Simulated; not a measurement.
## Trial structures of LiLuF4

LiLuF4 was placed in 7 structures, taken from a database of computed structures, borrowed from other compounds or built from prototypes, and relaxed with PBEsol and then r2SCAN+rVV10 in a PAW code, symmetry kept. Energies are static, from a final single point; gaps are the least over its mesh and special points. Computed values for non-magnetic cells; some structures come from databases, others from prototypes and may be hypothetical.

| start | ends in | volume (Å³/atom) | energy, r2SCAN+rVV10 (meV/atom) | gap, r2SCAN+rVV10 (eV) | shaken (PBEsol) |
| --- | --- | --- | --- | --- | --- |
| RbAlF4 type (No. 123) | P4/mmm | 20.19 | 569 | 4.13 | falls 355 meV |
| CuTeO4 type (No. 65) | Cmmm | 12.44 | 148 | 6.53 | returns (6 atoms) |
| CaPbI4 type (No. 12) | C2/m | 12.58 | 256 | 6.59 | not tested |
| AlSbO4 type (No. 65) | Cmmm | 12.44 | 148 | 6.53 | returns (6 atoms) |
| database cell C2/c (12 atoms) | I4_1/a | 11.28 | 0 | 7.96 | not tested |
| BPO4 type (No. 82) | I-4 | 11.17 | 216 | 7.26 | falls 63 meV |
| NaHoF4 type (No. 123) | P4/mmm | 11.46 | 99 | 7.14 | falls 14 meV |

Energies count from the lowest cell; the last column tells what a randomly displaced small cell does when relaxed without symmetry, which tests only the distortions that fit it.

Of the symmetric cells the lowest is the one started from database cell C2/c (12 atoms), which ends in I4_1/a (No. 88), 99 meV an atom below the next (NaHoF4 type (No. 123)). Other structures, not tried here, could lie lower.

The start from CuTeO4 type (No. 65) relaxes into the same structure as AlSbO4 type (No. 65). The falls are PBEsol's, in meV an atom on the shaken cell's own mesh; a cell that falls isn't a minimum, and its place in the table may change once it distorts.

The cells in order of energy (the first three):
- database cell C2/c (12 atoms): I4_1/a, 11.28 Å³ an atom. Around Li lie 4 F at 1.87 Å; around Lu lie 8 F at 2.20–2.25 Å; around F lie 1 Li at 1.87 Å and 2 Lu at 2.20–2.25 Å.
- NaHoF4 type (No. 123): P4/mmm, 11.46 Å³ an atom. Li is surrounded by 8 F at 2.25 Å; Lu is surrounded by 8 F at 2.22 Å; F is surrounded by 2 Lu at 2.22 Å and 2 Li at 2.25 Å.
- AlSbO4 type (No. 65): Cmmm, 12.44 Å³ an atom. Li is surrounded by 6 F at 1.90–2.15 Å; Lu is surrounded by 6 F at 2.09–2.16 Å; F is surrounded by 1 Lu at 2.09 Å and 2 Li at 2.15 Å; F is surrounded by 1 Li at 1.90 Å and 2 Lu at 2.16 Å.

The lowest symmetric cell:
```yaml
crystal:
  lattice:
    - [3.59317, -5.24042, -0.01460]
    - [3.59317, 5.24042, -0.01460]
    - [-3.57770, 0.00000, 3.60934]
  atoms:
    - { symbol: Li, position: [0.12488, 0.87512, 0.25000] }
    - { symbol: Li, position: [0.87512, 0.12488, 0.75000] }
    - { symbol: Lu, position: [0.37499, 0.62501, 0.75000] }
    - { symbol: Lu, position: [0.62501, 0.37499, 0.25000] }
    - { symbol: F, position: [0.62768, 0.03993, 0.86523] }
    - { symbol: F, position: [0.76245, 0.67472, 0.80220] }
    - { symbol: F, position: [0.32528, 0.23755, 0.69780] }
    - { symbol: F, position: [0.37232, 0.96007, 0.13477] }
    - { symbol: F, position: [0.67472, 0.76245, 0.30220] }
    - { symbol: F, position: [0.23755, 0.32528, 0.19780] }
    - { symbol: F, position: [0.03993, 0.62768, 0.36523] }
    - { symbol: F, position: [0.96007, 0.37232, 0.63477] }
```

The runs are scalar-relativistic, without spin-orbit coupling.

Wall times with 6 to 12 atoms in the input: r2SCAN+rVV10 single point (7 runs), 29 to 84 s each; r2SCAN+rVV10 relaxation (7 runs), 94 s to 6.5 min each; PBEsol relaxation (12 runs), 66 s to 16 min each. They ran on 2 to 4 threads of various Arm Neoverse and Intel Xeon processors. Launch command of the longest: `dft run input.yaml --threads 2 --pin off --max-ram 2211MiB --backend cpu --events-out ev --progress --plain --runs-dir out`. Each time covers all that its run computed. The hosts were shared, so the times are rough. The program was a development build.
